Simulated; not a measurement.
## NaAu₂: what symmetry allows forces and stress to be

```
Na Au
1.0
     0.00000    3.89500    3.89500
     3.89500    0.00000    3.89500
     3.89500    3.89500    0.00000
Na Au
2 4
Direct
  0.50000 0.50000 0.50000
  0.75000 0.75000 0.75000
  0.12500 0.12500 0.12500
  0.62500 0.12500 0.12500
  0.12500 0.12500 0.62500
  0.13078 0.61922 0.13078
```

Computed with DFT PBE, scalar-relativistic, plane waves, PAW.

Settings: cutoff 420 eV, Γ-centred mesh 8×8×8 on the computed 6-atom cell, Gaussian smearing of 0.10 eV; no spin polarisation.

This distorted cell has space group Cm, with 2 operations.

Without a calculation: in which directions can each atom feel a force?

A force must be left unchanged by every operation that keeps its atom in place, so it lies in the space that those operations leave fixed. Atoms that the group maps onto each other feel forces of one size.
```
atom site symmetry operations at the site equivalent to atom allowed force (Cartesian)
 Na1              m                       2                   1  in the plane normal to (0.71, 0.00, -0.71)
 Na2              m                       2                   2  in the plane normal to (0.71, 0.00, -0.71)
 Au3              m                       2                   3  in the plane normal to (0.71, 0.00, -0.71)
 Au4              1                       1                   4                               any direction
 Au5              1                       1                   4                               any direction
 Au6              m                       2                   6  in the plane normal to (0.71, 0.00, -0.71)
```

That leaves 11 independent force components of 18, tied by 2 conditions that the forces sum to zero, so 9 remain. A relaxation in this cell that keeps the symmetry moves the atoms in these directions alone.

And the stress tensor?

It must be invariant under the point group, which leaves 4 independent components: xx = zz, yz = xy.

Do the computed values obey this?

Yes. Forces (eV/Å):
```
Na1  0.009  0.017  0.009
Na2  0.009  0.015  0.009
Au3 -0.023  0.003 -0.023
Au4 -0.187  0.181  0.023
Au5  0.023  0.181 -0.187
Au6  0.169 -0.397  0.169
```

Stress (GPa, compression positive, xx yy zz yz xz xy): 4.94 4.94 4.94 -0.03 0.00 -0.03. The program imposes the same operations on density, forces and stress, so this confirms the analysis and is no independent test of the calculation.

Spin–orbit coupling is left out, which can shift energies with elements as heavy as these.

Timing: the PBE single point behind this (6 atoms in its input) took 65 s of wall time on one thread (processor not recorded). The program was a development build.
